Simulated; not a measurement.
S on a Se site in ZnSe

All numbers are calculated (PBE, no spin polarisation, no spin-orbit coupling; PAW set soft_2, 420 eV, k-mesh 2×2×2 shifted by half a step), not measured.

The relaxed host crystal (Kohn–Sham gap 1.15 eV):

```xyz
2
Lattice="0.0000 2.8659 2.8659 2.8659 0.0000 2.8659 2.8659 2.8659 0.0000" Properties=species:S:1:pos:R:3 pbc="T T T"
Zn    0.0000    0.0000    0.0000
Se    4.2988    4.2988    4.2988
```

Supercell of 32 atoms, rows of the matrix [[-1,3,-1],[3,-1,-1],[-1,-1,-1]] times the cell vectors; S on a Se site at (0.750, 0.750, 0.750) in fractions of the cell above. Atoms are relaxed at the host's cell.

Distances from the S atom (Å), by shell of the perfect crystal:

```csv
shell,perfect crystal,"relaxed, charge 0"
4 Zn,2.48,2.39
```

```csv
charge,gap of the cell on the mesh (eV),carriers
0,2.94,none in the bands
```

On this mesh the host's own supercell has a gap of 2.97 eV.

Formation energy of the neutral defect: -0.15 eV, taking atoms from and to the elements' standard states (no corrections for gases), so it belongs to those chemical potentials alone.

The negative sign shows that S binds the host's other elements more strongly than Se does.

Caveats: semilocal functionals make gaps too small, which shifts levels too; small supercell, so energies and levels can be off by tenths of an eV; the atoms kept the symmetry of the start, so a distorted state could lie lower.

Run times: 5 of the runs behind this took 2 to 44 s of wall time each (median 11 s), on 8 threads of Arm Neoverse V1. For example: PBE cell relaxation (2 atoms), 4 s; PBE phonon run, 11 s; PBE single point (32 atoms), 15 s; PBE relaxation (32 atoms), 44 s. The times give a sense of scale, and aren't a controlled comparison. The machines were shared, so the times are rough. The program was a development build.
